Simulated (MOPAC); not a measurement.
**CuCl at PM7: moving one setting at a time**

Which settings matter? One reference run, then one change at a time; some changes are unwise on purpose.

Method: PM7, atoms fixed, no spin polarisation, in MOPAC 23.2.5.

## (1) The starting structure

It takes space group F-43m (No. 216, cubic). Conventional cell: a = 5.357 Å, b = 5.357 Å, c = 5.357 Å, α = 90.00°, β = 90.00°, γ = 90.00°. Cu (site symmetry -43m) has 4 Cl at 2.32 Å as nearest neighbours. Cl (site symmetry -43m) is surrounded by 4 Cu at 2.32 Å.

Coordinates:

```cif
data_structure
_symmetry_space_group_name_H-M 'P 1'
_symmetry_Int_Tables_number 1
_cell_length_a 3.7882
_cell_length_b 3.7882
_cell_length_c 3.7882
_cell_angle_alpha 60.004
_cell_angle_beta 60.004
_cell_angle_gamma 60.004
_cell_volume 38.44
loop_
_atom_site_label
_atom_site_type_symbol
_atom_site_fract_x
_atom_site_fract_y
_atom_site_fract_z
_atom_site_occupancy
Cu1 Cu 0.99149 0.99149 0.99149 1
Cl1 Cl 0.24151 0.24151 0.24151 1
```

The structure type (database structure) is imposed and need not be the compound's stable one.

## (2) The reference run

The gap of PM6 and PM7 is a difference of Hartree-Fock-like orbital energies, with no screening; it often comes out too large, and it hangs on the parameters.

Contents of run.mop:

```
PM7 1SCF GRADIENTS AUX(PRECISION=6) THREADS=1
crystal as a cluster of 2x2x2 conventional cells

Cu -3.788444 1 -2.187259 1 12.292833 1
Cl -3.788444 1 -2.187259 1 5.333909 1
Cu 3.788444 1 -0.000000 1 9.199879 1
Cl -3.788444 1 -4.374518 1 8.426863 1
Cu 1.894222 1 3.280889 1 9.199879 1
Cl -5.682666 1 -1.093630 1 8.426863 1
Cu 0.000000 1 -0.000000 1 9.199879 1
Cl 0.000000 1 -0.000000 1 2.240956 1
Cu 0.000000 1 -2.187259 1 12.292833 1
Cl -0.000000 1 -2.187259 1 5.333909 1
Cu 0.000000 1 -4.374518 1 15.385786 1
Cl -0.000000 1 -4.374518 1 8.426863 1
Cu 0.000000 1 2.187259 1 6.106926 1
Cl 0.000000 1 -6.561778 1 11.519816 1
Cu -1.894222 1 1.093630 1 12.292833 1
Cl -1.894222 1 1.093630 1 5.333909 1
Cu -1.894222 1 -1.093630 1 15.385786 1
Cl -1.894222 1 -1.093630 1 8.426863 1
Cu 5.682666 1 1.093630 1 12.292833 1
Cl -1.894222 1 -3.280889 1 11.519816 1
Cu -3.788444 1 2.187259 1 15.385786 1
Cl -3.788444 1 2.187259 1 8.426863 1
Cu 3.788444 1 4.374518 1 12.292833 1
Cl -3.788444 1 -0.000000 1 11.519816 1
Cu 1.894222 1 -1.093630 1 6.106926 1
Cl -5.682666 1 3.280889 1 11.519816 1
Cu 3.788444 1 -2.187259 1 12.292833 1
Cl 3.788444 1 -2.187259 1 5.333909 1
Cu -3.788444 1 -0.000000 1 9.199879 1
Cl 3.788444 1 -4.374518 1 8.426863 1
Cu 1.894222 1 1.093630 1 12.292833 1
Cl 1.894222 1 1.093630 1 5.333909 1
Cu 1.894222 1 -1.093630 1 15.385786 1
Cl 1.894222 1 -1.093630 1 8.426863 1
Cu -5.682666 1 1.093630 1 12.292833 1
Cl 1.894222 1 -3.280889 1 11.519816 1
Cu 0.000000 1 4.374518 1 12.292833 1
Cl 0.000000 1 4.374518 1 5.333909 1
Cu 0.000000 1 2.187259 1 15.385786 1
Cl -0.000000 1 2.187259 1 8.426863 1
Cu 0.000000 1 -0.000000 1 18.478739 1
Cl -0.000000 1 -0.000000 1 11.519816 1
Cu -0.000000 1 6.561778 1 9.199879 1
Cl 0.000000 1 -2.187259 1 14.612770 1
Cu -1.894222 1 -3.280889 1 9.199879 1
Cl -1.894222 1 5.468148 1 8.426863 1
Cu -1.894222 1 -5.468148 1 12.292833 1
Cl -1.894222 1 3.280889 1 11.519816 1
Cu 5.682666 1 -3.280889 1 9.199879 1
Cl -1.894222 1 1.093630 1 14.612770 1
Cu -1.894222 1 3.280889 1 9.199879 1
Cl 5.682666 1 -1.093630 1 8.426863 1
Cu 3.788444 1 2.187259 1 15.385786 1
Cl 3.788444 1 2.187259 1 8.426863 1
Cu -3.788444 1 4.374518 1 12.292833 1
Cl 3.788444 1 -0.000000 1 11.519816 1
Cu 1.894222 1 -3.280889 1 9.199879 1
Cl 1.894222 1 5.468148 1 8.426863 1
Cu 1.894222 1 -5.468148 1 12.292833 1
Cl 1.894222 1 3.280889 1 11.519816 1
Cu -5.682666 1 -3.280889 1 9.199879 1
Cl 1.894222 1 1.093630 1 14.612770 1
Cu -1.894222 1 -1.093630 1 6.106926 1
Cl 5.682666 1 3.280889 1 11.519816 1
Tv 7.576888 1 -4.374518 1 6.185907 1
Tv 0.000000 1 8.749037 1 6.185907 1
Tv -7.576888 1 -4.374518 1 6.185907 1
```

Command:

```console
> mopac run.mop
```

Output (excerpt; [...] marks lines left out):

```text
[...]
           Empirical Formula: Cu32 Cl32  =    64 atoms
[...]
     SCF FIELD WAS ACHIEVED
[...]
                                                       MOPAC v23.2.5 Linux
          FINAL HEAT OF FORMATION =        -34.49889 KCAL/MOL =    -144.34334 KJ/MOL
          H.o.F. per unit cell    =         -1.07809 KCAL, for 32 unit cells, unit cell = Cu1 Cl1
          GRADIENT NORM           =        111.12643          =       13.89080 PER ATOM
          IONIZATION POTENTIAL    =          8.499409 EV
          HOMO LUMO ENERGIES (EV) =         -8.499 -4.723
          NO. OF FILLED LEVELS    =        288
          MOLECULAR WEIGHT        =       3167.9680         POINT GROUP:  C3v
          VOLUME OF UNIT CELL     =       1230.200 CUBIC ANGSTROMS
          DENSITY                 =          4.276 GRAMS/CC
                              A   =         10.715 ANGSTROMS
                              B   =         10.715 ANGSTROMS
                              C   =         10.715 ANGSTROMS
[...]
                             CARTESIAN COORDINATES
   1   Cu       -3.788444000    -2.187259000    12.292833000
   2   Cl       -3.788444000    -2.187259000     5.333909000
   3   Cu        3.788444000    -0.000000000     9.199879000
   4   Cl       -3.788444000    -4.374518000     8.426863000
   5   Cu        1.894222000     3.280889000     9.199879000
   6   Cl       -5.682666000    -1.093630000     8.426863000
   7   Cu        0.000000000    -0.000000000     9.199879000
   8   Cl        0.000000000    -0.000000000     2.240956000
   9   Cu        0.000000000    -2.187259000    12.292833000
  10   Cl       -0.000000000    -2.187259000     5.333909000
  11   Cu        0.000000000    -4.374518000    15.385786000
  12   Cl       -0.000000000    -4.374518000     8.426863000
  13   Cu        0.000000000     2.187259000     6.106926000
[...]
              NET ATOMIC CHARGES AND DIPOLE CONTRIBUTIONS
  ATOM NO.   TYPE          CHARGE      No. of ELECS.   s-Pop       p-Pop       d-Pop
    1         Cu           0.562292       10.4377     0.38818     0.04958     9.99995
    2         Cl          -0.562286        7.5623     1.95471     5.60216     0.00541
    3         Cu           0.562282       10.4377     0.38819     0.04958     9.99995
    4         Cl          -0.562291        7.5623     1.95471     5.60216     0.00541
    5         Cu           0.562286       10.4377     0.38818     0.04958     9.99995
    6         Cl          -0.562289        7.5623     1.95471     5.60216     0.00541
    7         Cu           0.562282       10.4377     0.38819     0.04958     9.99995
    8         Cl          -0.562291        7.5623     1.95471     5.60216     0.00541
    9         Cu           0.562299       10.4377     0.38817     0.04958     9.99995
   10         Cl          -0.562287        7.5623     1.95471     5.60216     0.00541
   11         Cu           0.562285       10.4377     0.38819     0.04958     9.99995
   12         Cl          -0.562291        7.5623     1.95471     5.60216     0.00541
[...]
 * JOB ENDED NORMALLY *
[...]
```

It took 2.4 min on 1 thread of Arm Neoverse N1, shared host; peak memory 0.1 GiB.

Gap 3.78 eV. The 64 atoms of the cluster fold only a few k-points onto the zone centre, so gap and energy may not be converged in the cluster's size.

## (3) Change: CUTOFP = 40

Edit run.mop of step 2 so:

```diff
@@ -1,2 +1,2 @@
-PM7 1SCF GRADIENTS AUX(PRECISION=6) THREADS=1
+PM7 1SCF CUTOFP=40 GRADIENTS AUX(PRECISION=6) THREADS=1
 crystal as a cluster of 2x2x2 conventional cells
```

Command:

```console
> mopac run.mop
```

Output (excerpt; [...] marks lines left out):

```text
[...]
           Empirical Formula: Cu32 Cl32  =    64 atoms
[...]
     SCF FIELD WAS ACHIEVED
[...]
                                                       MOPAC v23.2.5 Linux
          FINAL HEAT OF FORMATION =        -33.79467 KCAL/MOL =    -141.39689 KJ/MOL
          H.o.F. per unit cell    =         -1.05608 KCAL, for 32 unit cells, unit cell = Cu1 Cl1
          GRADIENT NORM           =        119.44832          =       14.93104 PER ATOM
          IONIZATION POTENTIAL    =          8.501690 EV
          HOMO LUMO ENERGIES (EV) =         -8.502 -4.724
          NO. OF FILLED LEVELS    =        288
          MOLECULAR WEIGHT        =       3167.9680         POINT GROUP:  C3v
          VOLUME OF UNIT CELL     =       1230.200 CUBIC ANGSTROMS
          DENSITY                 =          4.276 GRAMS/CC
                              A   =         10.715 ANGSTROMS
                              B   =         10.715 ANGSTROMS
                              C   =         10.715 ANGSTROMS
[...]
              NET ATOMIC CHARGES AND DIPOLE CONTRIBUTIONS
  ATOM NO.   TYPE          CHARGE      No. of ELECS.   s-Pop       p-Pop       d-Pop
    1         Cu           0.562123       10.4379     0.38833     0.04959     9.99995
    2         Cl          -0.562117        7.5621     1.95470     5.60200     0.00541
    3         Cu           0.562112       10.4379     0.38834     0.04959     9.99995
    4         Cl          -0.562121        7.5621     1.95470     5.60200     0.00541
    5         Cu           0.562117       10.4379     0.38834     0.04959     9.99995
    6         Cl          -0.562120        7.5621     1.95470     5.60200     0.00541
    7         Cu           0.562113       10.4379     0.38834     0.04959     9.99995
    8         Cl          -0.562122        7.5621     1.95471     5.60200     0.00541
    9         Cu           0.562130       10.4379     0.38833     0.04959     9.99995
   10         Cl          -0.562117        7.5621     1.95470     5.60200     0.00541
   11         Cu           0.562115       10.4379     0.38834     0.04959     9.99995
   12         Cl          -0.562122        7.5621     1.95470     5.60200     0.00541
[...]
 * JOB ENDED NORMALLY *
[...]
```

It took 2.5 min on 1 thread of Arm Neoverse N1, shared host; peak memory 0.11 GiB.

Against the reference run the gap moves by 0.00 eV and the energy by +0.5 meV/atom.

## (4) Change: method = MNDO

Edit run.mop of step 3 so:

```diff
@@ -1,2 +1,2 @@
-PM7 1SCF CUTOFP=40 GRADIENTS AUX(PRECISION=6) THREADS=1
+MNDO 1SCF GRADIENTS AUX(PRECISION=6) THREADS=1
 crystal as a cluster of 2x2x2 conventional cells
```

Command:

```console
> mopac run.mop
```

Output:

```text
[... start of the log left out ...]
    56        Cl          3.7884     -0.0000     11.5198
    57        Cu          1.8942     -3.2809      9.1999
    58        Cl          1.8942      5.4681      8.4269
    59        Cu          1.8942     -5.4681     12.2928
    60        Cl          1.8942      3.2809     11.5198
    61        Cu         -5.6827     -3.2809      9.1999
    62        Cl          1.8942      1.0936     14.6128
    63        Cu         -1.8942     -1.0936      6.1069
    64        Cl          5.6827      3.2809     11.5198

 Cl: (MNDO): M.J.S.DEWAR, H.S.RZEPA, J. COMP. CHEM., 4, 158, (1983)
 DATA ARE NOT AVAILABLE FOR ELEMENT NO. 29

          SOME ELEMENTS HAVE BEEN SPECIFIED FOR WHICH
          NO PARAMETERS ARE AVAILABLE.  CALCULATION STOPPED.

          Parameters for some elements are missing

           Empirical Formula: Cu32 Cl32  =    64 atoms

 ******************************************************************************
 *                                                                            *
 *     Error and normal termination messages reported in this calculation     *
 *                                                                            *
 * Parameters for some elements are missing                                   *
 * JOB ENDED NORMALLY                                                         *
 *                                                                            *
 ******************************************************************************

 TOTAL JOB TIME:             0.01 SECONDS

 == MOPAC DONE ==
```

Run time: 0.06 s. Hardware: 1 thread of Arm Neoverse N1, shared host; peak memory 0.015 GiB.

The program refused the job: «Parameters for some elements are missing».

## (5) Change: CUTOFP = 10

Edit run.mop of step 4 so:

```diff
@@ -1,2 +1,2 @@
-MNDO 1SCF GRADIENTS AUX(PRECISION=6) THREADS=1
+PM7 1SCF CUTOFP=10 GRADIENTS AUX(PRECISION=6) THREADS=1
 crystal as a cluster of 2x2x2 conventional cells
```

Command:

```console
> mopac run.mop
```

Output (excerpt; [...] marks lines left out):

```text
[...]
           Empirical Formula: Cu32 Cl32  =    64 atoms
[...]
     SCF FIELD WAS ACHIEVED
[...]
                                                       MOPAC v23.2.5 Linux
          FINAL HEAT OF FORMATION =        -33.13401 KCAL/MOL =    -138.63270 KJ/MOL
          H.o.F. per unit cell    =         -1.03544 KCAL, for 32 unit cells, unit cell = Cu1 Cl1
          GRADIENT NORM           =         98.14010          =       12.26751 PER ATOM
          IONIZATION POTENTIAL    =          8.503948 EV
          HOMO LUMO ENERGIES (EV) =         -8.504 -4.724
          NO. OF FILLED LEVELS    =        288
          MOLECULAR WEIGHT        =       3167.9680         POINT GROUP:  C3v
          VOLUME OF UNIT CELL     =       1230.200 CUBIC ANGSTROMS
          DENSITY                 =          4.276 GRAMS/CC
                              A   =         10.715 ANGSTROMS
                              B   =         10.715 ANGSTROMS
                              C   =         10.715 ANGSTROMS
[...]
              NET ATOMIC CHARGES AND DIPOLE CONTRIBUTIONS
  ATOM NO.   TYPE          CHARGE      No. of ELECS.   s-Pop       p-Pop       d-Pop
    1         Cu           0.561950       10.4380     0.38849     0.04961     9.99995
    2         Cl          -0.561944        7.5619     1.95469     5.60183     0.00542
    3         Cu           0.561940       10.4381     0.38851     0.04961     9.99995
    4         Cl          -0.561949        7.5619     1.95470     5.60184     0.00542
    5         Cu           0.561944       10.4381     0.38850     0.04961     9.99995
    6         Cl          -0.561947        7.5619     1.95470     5.60183     0.00542
    7         Cu           0.561940       10.4381     0.38850     0.04961     9.99995
    8         Cl          -0.561949        7.5619     1.95470     5.60184     0.00542
    9         Cu           0.561957       10.4380     0.38849     0.04961     9.99995
   10         Cl          -0.561944        7.5619     1.95469     5.60183     0.00542
   11         Cu           0.561943       10.4381     0.38850     0.04961     9.99995
   12         Cl          -0.561949        7.5619     1.95470     5.60184     0.00542
[...]
 * JOB ENDED NORMALLY *
[...]
```

Wall time 2.2 min (1 thread of Arm Neoverse N1, shared host); peak memory 0.1 GiB.

Against the reference run the gap moves by 0.00 eV and the energy by +0.9 meV/atom.

## (6) Change: method = PM6-D3H4

Edit run.mop of step 5 so:

```diff
@@ -1,2 +1,2 @@
-PM7 1SCF CUTOFP=10 GRADIENTS AUX(PRECISION=6) THREADS=1
+PM6-D3H4 1SCF GRADIENTS AUX(PRECISION=6) THREADS=1
 crystal as a cluster of 2x2x2 conventional cells
```

Command:

```console
> mopac run.mop
```

Output (excerpt; [...] marks lines left out):

```text
[...]
           Empirical Formula: Cu32 Cl32  =    64 atoms
[...]
     SCF FIELD WAS ACHIEVED
[...]
                                                       MOPAC v23.2.5 Linux
          FINAL HEAT OF FORMATION =       -924.80374 KCAL/MOL =   -3869.37885 KJ/MOL
          H.o.F. per unit cell    =        -28.90012 KCAL, for 32 unit cells, unit cell = Cu1 Cl1
          GRADIENT NORM           =        260.42796          =       32.55350 PER ATOM
          IONIZATION POTENTIAL    =          7.708426 EV
          HOMO LUMO ENERGIES (EV) =         -7.708 -4.764
          NO. OF FILLED LEVELS    =        288
          MOLECULAR WEIGHT        =       3167.9680         POINT GROUP:  C3v
          VOLUME OF UNIT CELL     =       1230.200 CUBIC ANGSTROMS
          DENSITY                 =          4.276 GRAMS/CC
                              A   =         10.715 ANGSTROMS
                              B   =         10.715 ANGSTROMS
                              C   =         10.715 ANGSTROMS
[...]
              NET ATOMIC CHARGES AND DIPOLE CONTRIBUTIONS
  ATOM NO.   TYPE          CHARGE      No. of ELECS.   s-Pop       p-Pop       d-Pop
    1         Cu           0.415594       10.5844     0.62553     0.00062     9.95825
    2         Cl          -0.415600        7.4156     1.98876     5.42164     0.00521
    3         Cu           0.415611       10.5844     0.62553     0.00062     9.95824
    4         Cl          -0.415614        7.4156     1.98876     5.42165     0.00521
    5         Cu           0.415609       10.5844     0.62554     0.00062     9.95823
    6         Cl          -0.415608        7.4156     1.98876     5.42165     0.00521
    7         Cu           0.415613       10.5844     0.62552     0.00062     9.95824
    8         Cl          -0.415622        7.4156     1.98876     5.42166     0.00521
    9         Cu           0.415591       10.5844     0.62554     0.00062     9.95825
   10         Cl          -0.415603        7.4156     1.98876     5.42164     0.00521
   11         Cu           0.415611       10.5844     0.62552     0.00062     9.95824
   12         Cl          -0.415613        7.4156     1.98876     5.42165     0.00521
[...]
 * JOB ENDED NORMALLY *
[...]
```

Run time: 31 s. Hardware: 1 thread of Arm Neoverse N1, shared host; peak memory 0.11 GiB.

Totals of another method or basis aren't compared here.

## (7) Change: CHARGE = 2

Edit run.mop of step 6 so:

```diff
@@ -1,2 +1,2 @@
-PM6-D3H4 1SCF GRADIENTS AUX(PRECISION=6) THREADS=1
+PM7 1SCF CHARGE=2 GRADIENTS AUX(PRECISION=6) THREADS=1
 crystal as a cluster of 2x2x2 conventional cells
```

Command:

```console
> mopac run.mop
```

Output:

```text
[... start of the log left out ...]
                              PM7 CALCULATION RESULTS

 *******************************************************************************
 *  PM7        - The PM7 Hamiltonian to be used
 *
 *
 *
 *                 CHARGE ON SYSTEM = +2
 *
 *
 *

          INFINITE SYSTEMS MUST HAVE A ZERO CHARGE ON THE UNIT CELL

          Unit cell has a charge. Correct fault and re-submit
 *
 *  Errors detected in keywords.  Job stopped here to avoid wasting time.
 *
 *******************************************************************************

 ******************************************************************************
 *                                                                            *
 *     Error and normal termination messages reported in this calculation     *
 *                                                                            *
 * Unit cell has a charge. Correct fault and re-submit                        *
 * JOB ENDED NORMALLY                                                         *
 *                                                                            *
 ******************************************************************************

 TOTAL JOB TIME:             0.00 SECONDS

 == MOPAC DONE ==
```

Wall time 0.05 s (1 thread of Arm Neoverse N1, shared host); peak memory 0.015 GiB.

The program refused the job: «Unit cell has a charge. Correct fault and re-submit».

## (8) Change: cluster = 1x1x1

Contents of run.mop:

```
PM7 1SCF GRADIENTS AUX(PRECISION=6) THREADS=1
crystal as a cluster of 1x1x1 conventional cells

Cu 0.000000 1 -0.000000 1 9.199879 1
Cl 0.000000 1 -0.000000 1 2.240956 1
Cu 0.000000 1 2.187259 1 6.106926 1
Cl -0.000000 1 -2.187259 1 5.333909 1
Cu 1.894222 1 -1.093630 1 6.106926 1
Cl -1.894222 1 1.093630 1 5.333909 1
Cu -1.894222 1 -1.093630 1 6.106926 1
Cl 1.894222 1 1.093630 1 5.333909 1
Tv 3.788444 1 -2.187259 1 3.092953 1
Tv 0.000000 1 4.374518 1 3.092953 1
Tv -3.788444 1 -2.187259 1 3.092953 1
```

Command:

```console
> mopac run.mop
```

Output:

```text
[... start of the log left out ...]

     1        Cu          0.0000     -0.0000      9.1999
     2        Cl          0.0000     -0.0000      2.2410
     3        Cu          0.0000      2.1873      6.1069
     4        Cl         -0.0000     -2.1873      5.3339
     5        Cu          1.8942     -1.0936      6.1069
     6        Cl         -1.8942      1.0936      5.3339
     7        Cu         -1.8942     -1.0936      6.1069
     8        Cl          1.8942      1.0936      5.3339

 General Reference for PM7:
 "Optimization of Parameters for Semiempirical Methods VI: More Modifications to the
 NDDO Approximations and Re-optimization of Parameters", J. J. P. Stewart, J. Mol. Mod., 1:32, 19 (2013)

           Empirical Formula: Cu4 Cl4  =     8 atoms

          Excessive size of lattice vector summation
          To avoid this problem, pack atoms more tightly in the central unit cell (try MAKPOL)
          To over-ride this safety check, add keyword 'GEO-OK'

 ******************************************************************************
 *                                                                            *
 *     Error and normal termination messages reported in this calculation     *
 *                                                                            *
 * Excessive size of lattice vector summation                                 *
 * JOB ENDED NORMALLY                                                         *
 *                                                                            *
 ******************************************************************************

 TOTAL JOB TIME:             0.01 SECONDS

 == MOPAC DONE ==
```

Run time: 0.06 s. Hardware: 1 thread of Arm Neoverse N1, shared host; peak memory 0.015 GiB.

The program refused the job: «Excessive size of lattice vector summation».

## (9) What moved

| change | ends | gap (eV) | energy (meV/atom) | pressure (GPa) | time |
| --- | --- | --- | --- | --- | --- |
| none | converged | 3.78 | 0 | – | 2.4 min |
| CUTOFP = 40 | converged | 0.00 | +0.5 | – | 2.5 min |
| method = MNDO | refused | – | – | – | 0.06 s |
| CUTOFP = 10 | converged | 0.00 | +0.9 | – | 2.2 min |
| method = PM6-D3H4 | converged | -0.83 | – | – | 31 s |
| CHARGE = 2 | refused | – | – | – | 0.05 s |
| cluster = 1x1x1 | refused | – | – | – | 0.06 s |

The first row holds values, the others changes from it. Keys are the program's: temperature in eV (tblite) or K (CP2K), cutoffs in Ry, CUTOFP in Å. Among the numerical settings, CUTOFP = 10 moves the energy most (+0.9 meV/atom). 3 of the 6 changes gave no result. The changed runs test settings; they are no properties of the crystal.
